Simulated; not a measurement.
**Structures of SnS: which is lowest?**

Plane-wave DFT with scalar-relativistic PAW potentials, cutoff 420 eV, Γ-centred meshes chosen by cell and gap, Gaussian smearing with energies taken to zero width. Every cell was relaxed (cell and atoms) in a run of its own, within the symmetry of its start. Functional: PBE.

Relaxed structures (starts from databases or built by putting these elements on another compound's sites):
A. P6_3/mmc, 8 atoms in the computed cell, a = 3.764 Å, c = 23.972 Å; sites (symmetry × multiplicity) Sn 3m. × 4, S 3m. × 4; start: built
B. Cmcm, 4 atoms in the computed cell, a = 4.117 Å, b = 11.831 Å, c = 4.121 Å; sites (symmetry × multiplicity) Sn m2m × 4, S m2m × 4; start: database
C. P6_3mc, 4 atoms in the computed cell, a = 4.930 Å, c = 5.938 Å; sites (symmetry × multiplicity) Sn 3m. × 2, S 3m. × 2; start: built
D. Pnma, 8 atoms in the computed cell, a = 11.447 Å, b = 4.022 Å, c = 4.457 Å; sites (symmetry × multiplicity) Sn .m. × 4, S .m. × 4; start: database
E. P4/nmm, 4 atoms in the computed cell, a = 4.898 Å, c = 4.612 Å; sites (symmetry × multiplicity) Sn 4mm × 2, S -4m2 × 2; start: built
F. Aem2, 4 atoms in the computed cell, a = 10.996 Å, b = 5.850 Å, c = 5.927 Å; sites (symmetry × multiplicity) Sn .m. × 4, S .m. × 4; start: database
G. Fm-3m, 2 atoms in the computed cell, a = 5.845 Å; sites (symmetry × multiplicity) Sn m-3m × 4, S m-3m × 4; start: database

Task: Rank them by energy. Could pressure change the order?

Result:
```tsv
structure	group	E − E(lowest) (meV/atom)	V (Å³/atom)	gap on mesh (eV)
D	Pnma	0.0	25.65	1.05
B	Cmcm	16.9	25.09	0.39
G	Fm-3m	42	24.97	0.52
F	Aem2	47	47.66	1.58
A	P6_3/mmc	119	36.77	1.84
E	P4/nmm	123	27.66	0.66
C	P6_3mc	139	31.25	0.96
```

D is lowest, 17 meV/atom under B. The two lowest differ in volume by under 3 %, too little for a first-order estimate of what pressure does to that pair (other pairs aren't weighed here); with rigid cells even 3 % in favour of the higher one would need about 4 GPa. Other structures may lie lower than all of these, and vibrations aren't counted.

Run times: 7 timed runs behind this (PBE cell relaxation; inputs of 2 to 8 atoms) took 5.6 s to 6.6 min of wall time each (median 1.7 min), on 1 to 4 threads of various Arm Neoverse and Intel Xeon processors. Launch command of the longest: `dft run input.yaml --threads 1 --pin off --max-ram 2560MiB --backend cpu --events-out ev --progress --plain --runs-dir out`. The hosts were shared, and the program was a development build.
